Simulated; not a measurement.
CaF$_{2}$ (P4/mmm), stationary points along a deformation path

These are results of DFT LDA, scalar-relativistic, plane waves, PAW, not measurements. The runs took a 420 eV cutoff, a Γ-centred 8×8×8 mesh and Gaussian smearing (0.05 eV). No spin polarisation. Energies are free energies at this smearing, counted from the undisturbed cell; pressure is positive in compression.

The starting cell (as given, not relaxed at this level; it stands at -8.1 GPa; this form isn't the usual structure):

```
CELL_PARAMETERS angstrom
3.74957 0.00000 0.00000
0.00000 3.74957 0.00000
0.00000 0.00000 3.02289
ATOMIC_POSITIONS crystal
Ca 0.00000 0.00000 0.50000
F 0.00000 0.50000 0.00000
F 0.50000 0.00000 0.00000
```

At fixed volume and fractional coordinates, lengths along (0.000, 0.000, 1.000) are scaled against those across it; ρ is that ratio over its starting value. V = 14.167 Å³/atom. Δσ is the stress along the axis less the mean stress across it (compression positive).

| ρ | ΔE (meV/atom) | Δσ (GPa) | space group |
| --- | --- | --- | --- |
| 0.800 | 264.0 | 41.43 | P4/mmm |
| 0.850 | 137.6 | 29.47 | P4/mmm |
| 0.920 | 34.7 | 14.72 | P4/mmm |
| 0.960 | 7.6 | 6.91 | P4/mmm |
| 1.000 | 0.0 | -0.63 | P4/mmm |
| 1.050 | 15.0 | -9.85 | P4/mmm |
| 1.100 | 54.4 | -18.95 | P4/mmm |
| 1.200 | 197.4 | -37.03 | P4/mmm |
| 1.300 | 414.0 | -55.01 | P4/mmm |

Question: How does the stress give the slope of the energy, and where is the energy stationary?

Answer: Along the path d ln(length) is 2/3 d ln ρ on the axis and −1/3 d ln ρ across it, so dE/d ln ρ = −(2/3) V Δσ: the energy falls with ρ where Δσ is positive. Δσ vanishes or changes sign between ρ = 0.960 and 1.000, a minimum (near 1.00 by linear interpolation). Pairs of stationary points between two samples would go unseen, and could change a minimum read from distant neighbours into a maximum.

Question: Integrate that slope from ρ = 1 to 0.850 by the trapezoid rule.

Answer: With V/N in Å³ and 1 eV/Å³ = 160.2 GPa the slopes at ρ = 1.000, 0.960, 0.920, 0.850 are 37, -407, -868, -1737 meV/atom per unit of ln ρ. The steps add 7.6 + 27.1 + 103.1 = 137.7 meV/atom, against 137.6 from the energies; the trapezoid rule misses the curvature of the slope within each step.

Timing: 9 of the runs behind this (LDA single point; inputs of 3 atoms) took 6 to 7.1 s of wall time each (median 6.4 s), on one thread of Intel Xeon at 2.5 GHz (Skylake/Cascade Lake). Launch command: `dft run input.yaml --threads 1 --pin off --max-ram 2560MiB --backend cpu --events-out ev --progress --plain --runs-dir out`. The hosts were shared, and the program was a development build.
